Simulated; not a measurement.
# Te2Au (C2/m): equation of state

Aim: energy against volume of Te2Au in PBE, for its equilibrium volume and stiffness.

Everything below comes from runs of the program. Logs are shortened: lines on timing, memory, paths and dates and some standing lists are left out, and cuts for length are marked.

**1. The structure**

The structure is monoclinic, space group C2/m (No. 12). Conventional cell: a = 7.195 Å, b = 4.415 Å, c = 5.070 Å, α = 90.00°, β = 90.04°, γ = 90.00°. Au (site symmetry 2/m) is surrounded by 6 Te at 2.67 to 2.98 Å. Te (site symmetry m) is surrounded by 3 Au at 2.67 to 2.98 Å.

**2. Single point, PBE, 25.23 Å³/atom (volume scaled by 0.94)**

Contents of input.yaml:

```yaml
crystal:
  lattice:
    - [3.5239140882, -2.1622404178, 0.0]
    - [3.5239140882, 2.1622404178, 0.0]
    - [-0.0032941033, 0.0, 4.9667943547]
  atoms:
    - { symbol: Au, position: [0.0, 0.0, 0.0] }
    - { symbol: Te, position: [0.31065, 0.31065, 0.71167] }
    - { symbol: Te, position: [0.68935, 0.68935, 0.28833] }
hamiltonian:
  xc: pbe
  pseudopotentials: { kind: paw }
kpoints:
  mp_grid: { grid: [7, 7, 5] }
scf:
  occupations: { method: fermi_dirac, width: 0.05 }
output:
  forces: true
  stress: true
  eigenvalues: true
```

Potentials or basis: built-in PAW.

Run with:

```
$ dft run input.yaml --threads 2 --pin off --max-ram 5120MiB --backend cpu --events-out ev --progress --plain --runs-dir out
```

What it wrote:

```text
Warning: RAYON_NUM_THREADS=2 ignored (pool sized by the plan → 2); use --threads N
Engine: dft, aarch64-unknown-linux-gnu
Pseudopotentials: kind: paw
Pseudopotential: Au, paw, valence charge 19, recommended cutoff 420 eV (normal), Au.paw
Pseudopotential: Te, paw, valence charge 16, recommended cutoff 420 eV (normal), Te.paw
Functional definition: PBE
  parameter kappa = 0.804
  parameter beta = 0.06672455060314922
  exchange = pbe_x(kappa = kappa, mu = beta*pi^2/3)
  correlation = pbe_c(beta = beta)
Crystal: 3 atoms, lattice volume = 75.689 Å³
Basis set: ecut = 420 eV, 1449 PW (Γ), exchange–correlation on 60×60×72 points (8 copies of the dense FFT grid, shifted against one another)
Bands: 31, of which v1, the nominal top of the filled ones, is band 26 counted from 1 (25 counted from 0)
Symmetry: 4 space group operations
Space group: C2/m (ITA 12), of the structure as read, at distance tolerance 4.2e-5 Å
k-points: 72 of 245
Non-local potential: Au, projectors of the file, l = 0: 3, l = 1: 2, l = 2: 2, l = 3: 1
Non-local potential: Te, projectors of the file, l = 0: 2, l = 1: 2, l = 2: 2, l = 3: 2
PAW form: soft (Blöchl's): semilocal exchange-correlation on the pseudo side does not see the compensation charge
PAW one-centre angular grid: Au, 590 points (default); XC on 64 Gauss nodes
PAW one-centre angular grid: Te, 590 points (default); XC on 64 Gauss nodes
Initial density: superposition of atomic densities (neutral atoms: chi_scale 0, normalization atom), corrected by the library's trained network
Initial wavefunctions: pseudopotential atomic-orbital guess
Functional: x = pbe(κ = 0.804, μ = 0.2195149727645171), c = pbe(β = 0.06672455060314922)
SCF iter   1: F=—  HF=-27109.298111 eV  |F-HF|=—  |Δ(HF+E_count)|=         —  Δρ=1.86e-3  dr2=2.19e-3  ethr=1.77e-3  ⟨swp⟩=7.0  Hψ=9876  notcnv=0
preconditioner: auto → Kerker (q_TF=auto, 2.555 Å⁻¹)  [metal: Δε(μ)=0.035 eV  Ē_g=9.633 eV  σ=0.050 eV  W_gap=0.17  n_scr=22 (ndim 8)  ℏωp=20.5 eV  f_vac=0.009  D(μ)=1.43/eV (n_scr^D=8)]
SCF iter   2: F=—  HF=-27109.298281 eV  |F-HF|=—  |Δ(HF+E_count)|=   1.71e-4  Δρ=1.08e-3  dr2=8.37e-4  ethr=4.29e-6  ⟨swp⟩=2.6  Hψ=4027  notcnv=0  defer=1
SCF iter   3: F=—  HF=-27109.298440 eV  |F-HF|=—  |Δ(HF+E_count)|=   1.58e-4  Δρ=2.17e-4  dr2=5.19e-5  ethr=1.64e-6  ⟨swp⟩=2.0  Hψ=3023  notcnv=0  defer=1
SCF iter   4: F=—  HF=-27109.298436 eV  |F-HF|=—  |Δ(HF+E_count)|=   4.31e-6  Δρ=8.72e-5  dr2=7.08e-6  ethr=1.02e-7  ⟨swp⟩=2.0  Hψ=2959  notcnv=0  defer=1
SCF iter   5: F=—  HF=-27109.298436 eV  |F-HF|=—  |Δ(HF+E_count)|=   2.50e-8  Δρ=3.85e-5  dr2=1.32e-6  ethr=1.39e-8  ⟨swp⟩=2.1  Hψ=2940  notcnv=0  defer=1
SCF iter   6: F=-27109.298436 eV  HF=-27109.298436 eV  |F-HF|=1.42e-8  |Δ(HF+E_count)|=   8.57e-8  Δρ=8.93e-6  dr2=9.13e-8  ethr=1.96e-10  ⟨swp⟩=5.9  Hψ=11159  notcnv=0
SCF 1 converged in 6 iterations: F = -27109.298436 eV  dr2 = 9.13e-8
SCF converged after 6 iterations
Free energy (F): -27109.298436 eV
Harris-Foulkes:  -27109.298436 eV  (|F-HF|=1.42e-8)
Internal energy: -27109.286356 eV  (E = F + TS)
E sigma→0 (E₀):  -27109.292396 eV
Entropy (-TS):   -0.012080 eV (-4.027 meV/atom)
Fermi energy:    13.280478 eV
--- Per-component energies (eV) ---
  E_band       = -757.800262
  E_kinetic    = 968.140230
  E_local      = -4528.565588  (includes V_loc(G=0)·N_el)
  E_nonlocal   = -548.045057
  E_hartree    = 2478.374127
  E_xc         = -478.304308
  E_vxc        = -485.837258  (∫ρ·V_xc dr)
  E_paw        = -19030.537338  (= ΣΔE_a)
  E_vpaw       = -1120.241707  (= ΣTr[D̂ρ^β])
  E_aug_tail   = 0.001062  (compensation charges beyond the density's cutoff)
  E_ewald      = -5970.349483
  E_smearing   = -0.012080  (= −TS)
  E_closure    = -0.000000  (closes the sum)
  Σ components = -27109.298436   (vs F -27109.298436, Δ=0.00e0)
--- Forces (eV/Å), atoms counted from 1 ---
  atom   1  Au     0.00000000     0.00000000    -0.00000000
  atom   2  Te     0.49950576    -0.00000000    -0.45940599
  atom   3  Te    -0.49950576     0.00000000     0.45940599
  max |Σ_I F_I| component: 5.55e-17 eV/Å
--- Stress (GPa, compression-positive) ---
        9.937725      -0.000000      -2.633139
       -0.000000       3.620726       0.000000
       -2.633138       0.000000       6.973105
  P = ⅓ Tr σ = 6.8439 GPa (68.439 kbar)
--- Band table (eV; the first three rows and the last of 72) ---
  k-point 0: bands = ["-92.9795", "-44.5747", "-44.3584", "-44.3202", "-24.2394", "-24.2222", "-24.2045", "-24.1962", "-24.1891", "-24.1808", "-24.1763", "-24.1752", "-24.1714", "-24.1614", "-0.5980", "3.1428", "6.5326", "7.1704", "7.2551", "8.5019", "8.5441", "9.5454", "12.1726", "12.1991", "13.2153", "13.3111", "14.1338", "16.1486", "16.2965", "17.9713", "20.3185"]
  k-point 1: bands = ["-92.9795", "-44.5747", "-44.3584", "-44.3202", "-24.2378", "-24.2219", "-24.2045", "-24.1956", "-24.1914", "-24.1827", "-24.1764", "-24.1745", "-24.1697", "-24.1621", "-0.3854", "2.4568", "7.0378", "7.3246", "7.3457", "8.4824", "8.5559", "9.6990", "11.7014", "12.0186", "13.2551", "13.7542", "13.8914", "15.8818", "17.3004", "17.8096", "19.6130"]
  k-point 2: bands = ["-92.9795", "-44.5747", "-44.3584", "-44.3203", "-24.2347", "-24.2213", "-24.2046", "-24.1954", "-24.1942", "-24.1852", "-24.1759", "-24.1742", "-24.1675", "-24.1634", "0.2173", "1.3160", "7.1325", "7.4478", "8.0457", "8.4521", "8.6195", "10.4164", "11.2014", "11.7482", "11.8827", "14.4125", "14.4131", "16.8477", "17.5935", "17.9810", "18.5066"]
  k-point 71: bands = ["-92.9795", "-44.5756", "-44.3588", "-44.3205", "-24.2331", "-24.2199", "-24.2040", "-24.1953", "-24.1889", "-24.1836", "-24.1761", "-24.1755", "-24.1684", "-24.1658", "1.1521", "2.1156", "6.7759", "7.3314", "7.7178", "8.3212", "8.6064", "8.7173", "8.9111", "9.8474", "10.8131", "13.1036", "14.5670", "17.6032", "18.4889", "21.0430", "21.1439"]
```

It took 3.5 s on 2 threads of Arm Neoverse V2, shared host; peak memory 0.42 GiB.

Results:

```yaml
Free_energy: -27109.2984 eV
Pressure: 6.8 GPa
Largest_force: 0.679 eV/Å
Band_gap_on_the_k_mesh: none (metal or under the smearing width)
```

**3. Single point, PBE, 25.77 Å³/atom (volume scaled by 0.96)**

Edit input.yaml of step 2 so:

```diff
@@ -2,5 +2,5 @@
   lattice:
-    - [3.5239140882, -2.1622404178, 0.0]
-    - [3.5239140882, 2.1622404178, 0.0]
-    - [-0.0032941033, 0.0, 4.9667943547]
+    - [3.5487312022, -2.1774679647, 0.0]
+    - [3.5487312022, 2.1774679647, 0.0]
+    - [-0.003317302, 0.0, 5.0017729322]
   atoms:
```

Potentials or basis: built-in PAW.

Run with:

```
$ dft run input.yaml --threads 2 --pin off --max-ram 5120MiB --backend cpu --events-out ev --progress --plain --runs-dir out
```

Run time: 3.7 s. Hardware: 2 threads of Arm Neoverse V2, shared host; peak memory 0.43 GiB.

Results (log left out):

```
Free energy            : -27109.3568 eV
Pressure               : 4.8 GPa
Largest force          : 0.528 eV/Å
Band gap on the k mesh : none (metal or under the smearing width)
```

**4. Single point, PBE, 26.30 Å³/atom (volume scaled by 0.98)**

Edit input.yaml of step 3 so:

```diff
@@ -2,5 +2,5 @@
   lattice:
-    - [3.5487312022, -2.1774679647, 0.0]
-    - [3.5487312022, 2.1774679647, 0.0]
-    - [-0.003317302, 0.0, 5.0017729322]
+    - [3.5732059839, -2.1924854597, 0.0]
+    - [3.5732059839, 2.1924854597, 0.0]
+    - [-0.0033401806, 0.0, 5.036269008]
   atoms:
```

Potentials or basis: built-in PAW.

Run with:

```
$ dft run input.yaml --threads 2 --pin off --max-ram 5120MiB --backend cpu --events-out ev --progress --plain --runs-dir out
```

What it wrote:

```text
Warning: RAYON_NUM_THREADS=2 ignored (pool sized by the plan → 2); use --threads N
Engine: dft, aarch64-unknown-linux-gnu
Pseudopotentials: kind: paw
Pseudopotential: Au, paw, valence charge 19, recommended cutoff 420 eV (normal), Au.paw
Pseudopotential: Te, paw, valence charge 16, recommended cutoff 420 eV (normal), Te.paw
Functional definition: PBE
  parameter kappa = 0.804
[... 52 lines left out ...]
  atom   2  Te     0.27280511     0.00000000    -0.28040548
  atom   3  Te    -0.27280511    -0.00000000     0.28040548
  max |Σ_I F_I| component: 5.55e-17 eV/Å
--- Stress (GPa, compression-positive) ---
        5.283705      -0.000000      -1.699890
       -0.000000       0.469717      -0.000000
       -1.699891      -0.000000       3.266486
  P = ⅓ Tr σ = 3.0066 GPa (30.066 kbar)
--- Band table (eV; the first three rows and the last of 72) ---
  k-point 0: bands = ["-93.5951", "-45.1792", "-44.9731", "-44.9370", "-24.9714", "-24.9578", "-24.9414", "-24.9297", "-24.9263", "-24.9169", "-24.9142", "-24.9130", "-24.9081", "-24.8981", "-1.0661", "2.3833", "6.0429", "6.6541", "6.7426", "7.9146", "7.9584", "8.8834", "11.3980", "11.4373", "12.4283", "12.4837", "13.2950", "15.2580", "15.4156", "17.2009", "19.4850"]
  k-point 1: bands = ["-93.5951", "-45.1792", "-44.9731", "-44.9371", "-24.9700", "-24.9575", "-24.9416", "-24.9290", "-24.9285", "-24.9184", "-24.9143", "-24.9122", "-24.9067", "-24.8986", "-0.8659", "1.7842", "6.5013", "6.8057", "6.8089", "7.8970", "7.9690", "9.0140", "10.9618", "11.2609", "12.3813", "12.9215", "13.0436", "15.1020", "16.3582", "17.0383", "18.7705"]
  k-point 2: bands = ["-93.5951", "-45.1792", "-44.9731", "-44.9371", "-24.9675", "-24.9570", "-24.9420", "-24.9320", "-24.9276", "-24.9205", "-24.9141", "-24.9115", "-24.9050", "-24.8996", "-0.3045", "0.7473", "6.6089", "6.9264", "7.4620", "7.8696", "8.0262", "9.6497", "10.4917", "10.9481", "11.0984", "13.5197", "13.5246", "16.0447", "16.8363", "17.0064", "17.6783"]
  k-point 71: bands = ["-93.5951", "-45.1798", "-44.9735", "-44.9372", "-24.9661", "-24.9558", "-24.9424", "-24.9322", "-24.9235", "-24.9183", "-24.9132", "-24.9127", "-24.9058", "-24.9022", "0.5559", "1.4499", "6.2826", "6.8189", "7.1652", "7.7465", "8.0113", "8.1159", "8.2933", "9.2022", "10.1301", "12.2776", "13.6704", "16.6316", "17.6763", "20.0983", "20.2057"]
```

Wall time 3.7 s (2 threads of Arm Neoverse V2, shared host); peak memory 0.43 GiB.

Results:

| Quantity | Value |
| --- | --- |
| Free energy | -27109.3959 eV |
| Pressure | 3.0 GPa |
| Largest force | 0.391 eV/Å |
| Band gap on the k mesh | none (metal or under the smearing width) |

**5. Single point, PBE, 26.84 Å³/atom**

Edit input.yaml of step 4 so:

```diff
@@ -2,5 +2,5 @@
   lattice:
-    - [3.5732059839, -2.1924854597, 0.0]
-    - [3.5732059839, 2.1924854597, 0.0]
-    - [-0.0033401806, 0.0, 5.036269008]
+    - [3.59735, -2.2073, 0.0]
+    - [3.59735, 2.2073, 0.0]
+    - [-0.0033627501, 0.0, 5.0702988849]
   atoms:
```

Run with:

```
$ dft run input.yaml --threads 2 --pin off --max-ram 5120MiB --backend cpu --events-out ev --progress --plain --runs-dir out
```

Wall time 3.9 s (2 threads of Arm Neoverse V2, shared host); peak memory 0.43 GiB.

The run converged. Its results:

| Quantity | Value |
| --- | --- |
| Free energy | -27109.4179 eV |
| Pressure | 1.4 GPa |
| Largest force | 0.267 eV/Å |
| Band gap on the k mesh | none (metal or under the smearing width) |

**6. Single point, PBE, 27.38 Å³/atom (volume scaled by 1.02)**

Edit input.yaml of step 5 so:

```diff
@@ -2,5 +2,5 @@
   lattice:
-    - [3.59735, -2.2073, 0.0]
-    - [3.59735, 2.2073, 0.0]
-    - [-0.0033627501, 0.0, 5.0702988849]
+    - [3.6211742042, -2.2219183068, 0.0]
+    - [3.6211742042, 2.2219183068, 0.0]
+    - [-0.0033850206, 0.0, 5.1038780018]
   atoms:
@@ -20 +20,5 @@
   eigenvalues: true
+  write_density: true
+  write_potential: true
+  elf: true
+  volumetric_format: npy
```

Potentials or basis: built-in PAW.

Run with:

```
$ dft run input.yaml --threads 2 --pin off --max-ram 5120MiB --backend cpu --events-out ev --progress --plain --runs-dir out
```

Wall time 5.6 s (2 threads of Arm Neoverse V2, shared host); peak memory 0.44 GiB.

Results (log left out):

| Item | Value |
| --- | --- |
| Free energy | -27109.4248 eV |
| Pressure | 0.0 GPa |
| Largest force | 0.156 eV/Å |
| Band gap on the k mesh | none (metal or under the smearing width) |

**7. Single point, PBE, 27.91 Å³/atom (volume scaled by 1.04)**

Edit input.yaml of step 6 so:

```diff
@@ -2,5 +2,5 @@
   lattice:
-    - [3.6211742042, -2.2219183068, 0.0]
-    - [3.6211742042, 2.2219183068, 0.0]
-    - [-0.0033850206, 0.0, 5.1038780018]
+    - [3.6446889813, -2.2363467521, 0.0]
+    - [3.6446889813, 2.2363467521, 0.0]
+    - [-0.0034070019, 0.0, 5.1370209954]
   atoms:
@@ -20,5 +20 @@
   eigenvalues: true
-  write_density: true
-  write_potential: true
-  elf: true
-  volumetric_format: npy
```

Run with:

```
$ dft run input.yaml --threads 2 --pin off --max-ram 5120MiB --backend cpu --events-out ev --progress --plain --runs-dir out
```

Run time: 4 s. Hardware: 2 threads of Arm Neoverse V2, shared host; peak memory 0.44 GiB.

It converged, with:

| Property | Result |
| --- | --- |
| Free energy | -27109.4182 eV |
| Pressure | -1.3 GPa |
| Largest force | 0.071 eV/Å |
| Band gap on the k mesh | none (metal or under the smearing width) |

**8. Single point, PBE, 28.45 Å³/atom (volume scaled by 1.06)**

Edit input.yaml of step 7 so:

```diff
@@ -2,5 +2,5 @@
   lattice:
-    - [3.6446889813, -2.2363467521, 0.0]
-    - [3.6446889813, 2.2363467521, 0.0]
-    - [-0.0034070019, 0.0, 5.1370209954]
+    - [3.6679041867, -2.2505913829, 0.0]
+    - [3.6679041867, 2.2505913829, 0.0]
+    - [-0.0034287031, 0.0, 5.1697417566]
   atoms:
```

Run with:

```
$ dft run input.yaml --threads 2 --pin off --max-ram 5120MiB --backend cpu --events-out ev --progress --plain --runs-dir out
```

Wall time 4 s (2 threads of Arm Neoverse V2, shared host); peak memory 0.44 GiB.

Results (log left out):

```yaml
Free_energy: -27109.3997 eV
Pressure: -2.4 GPa
Largest_force: 0.083 eV/Å
Band_gap_on_the_k_mesh: none (metal or under the smearing width)
```

**9. Equation of state, PBE**

Potentials or basis: built-in PAW.

This step only gathers the single runs of the series.

Results:

| Property | Result |
| --- | --- |
| Equilibrium volume | 27.37 Å³/atom |
| Bulk modulus at fixed shape and positions | 68 GPa |
| Pressure derivative of the bulk modulus | 5.1 |

Energy against volume, from the lowest point:
| volume (Å³/atom) | energy (meV/atom) |
| --- | --- |
| 25.230 | 42.12 |
| 25.767 | 22.66 |
| 26.303 | 9.62 |
| 26.840 | 2.29 |
| 27.377 | 0.00 |
| 27.914 | 2.20 |
| 28.451 | 8.37 |

Caveat: the cell was scaled at fixed shape and fractional positions, which overstates the stiffness of a crystal with free parameters, most of all of layers and chains.
